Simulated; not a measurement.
**BaCO3: two-dimensional strain map**

The calculation used an electronic-structure code, DFT PBEsol, scalar-relativistic, plane waves, PAW. Cutoff 420 eV, Γ-centred 6×6×6 k-points, Gaussian smearing of 0.05 eV. No spin polarisation. Energies are free energies at this smearing, counted from the undisturbed cell; pressure is positive in compression.

Zero of the scan (as given, not relaxed at this level; it stands at -1.2 GPa, and it needn't be the usual structure):

```
Ba C O
1.0
     2.68794    1.55188    2.99993
    -2.68794    1.55188    2.99993
     0.00000   -3.10377    2.99993
Ba C O
1 1 3
Direct
  0.02738 0.02738 0.02738
  0.46735 0.46735 0.46735
  0.18722 0.60302 0.60302
  0.60302 0.18722 0.60302
  0.60302 0.60302 0.18722
```

The cell is strained by p along both x and y and by q along z, fractional coordinates fixed. Points are written (p, q).

Energy above the undisturbed cell in meV/atom (a dash: not computed):

```csv
p \ q,-0.050,-0.025,0.000,0.025,0.050
-0.050,127.2,116.2,109.2,105.9,?
-0.025,?,–,22.2,–,?
0.000,0.9,-1.1,0.0,3.8,9.9
0.050,?,–,102.6,–,121.3
```

Fill in the withheld energies.

(-0.050, 0.050): 105.7; (-0.025, -0.050): 30.9; (-0.025, 0.050): 26.1; (0.050, -0.050): 91.8.

Time and hardware: 16 of the runs behind this (PBEsol single point; inputs of 5 atoms) took 6.4 to 8.3 s of wall time each (median 7.4 s), on one thread (processor not recorded). Launch command: `dft run input.yaml --threads 1 --pin off --max-ram 1228MiB --backend cpu --events-out ev --progress --plain --runs-dir out`. The program was a development build.
